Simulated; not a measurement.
# BaAlGeH: two-dimensional strain map

Method: DFT PBEsol, scalar-relativistic, plane waves, PAW. Settings: plane waves to 420 eV, k-mesh 6×6×6 (Γ-centred), Gaussian smearing 0.05 eV. No spin polarisation. Energies are free energies at this smearing, counted from the undisturbed cell; pressure is positive in compression.

Reference structure (as given, not relaxed at this level; it stands at -1.2 GPa):

```yaml
crystal:
  lattice:
    - [4.34484, 0.00000, 0.00000]
    - [-2.17242, 3.76274, 0.00000]
    - [0.00000, 0.00000, 5.21606]
  atoms:
    - { symbol: Ba, position: [0.00000, 0.00000, 0.00000] }
    - { symbol: Al, position: [0.66667, 0.33333, 0.53950] }
    - { symbol: Ge, position: [0.33333, 0.66667, 0.45510] }
    - { symbol: H, position: [0.66667, 0.33333, 0.87030] }
```

The cell is strained by p along both x and y and by q along z, fractional coordinates fixed. Points are written (p, q).

Energy above the undisturbed cell in meV/atom (a dash: not computed):

```
 p \ q  -0.080  -0.040  0.000  0.040  0.080
-0.080   218.1   161.2  133.4      ?  140.8
-0.040    75.6    36.6   23.1   29.6   51.2
 0.000       ?     2.2    0.0   15.5   44.2
 0.040    47.6    33.0   39.4   61.8   96.1
 0.080   115.7   109.1      ?      ?  187.9
```

(1) Fill in the withheld energies.

Results:

(1) (-0.080, 0.040): 128.3; (0.000, -0.080): 27.4; (0.080, 0.000): 121.9; (0.080, 0.040): 149.5.

Timing: 25 of the runs behind this (PBEsol single point; inputs of 4 atoms) needed 5.9 to 12 s of wall time each (median 7.9 s), on one thread of Arm Neoverse V1. Launch command: `dft run input.yaml --threads 1 --pin off --max-ram 2560MiB --backend cpu --events-out ev --progress --plain --runs-dir out`. The hosts were shared with other jobs. The program was a development build.
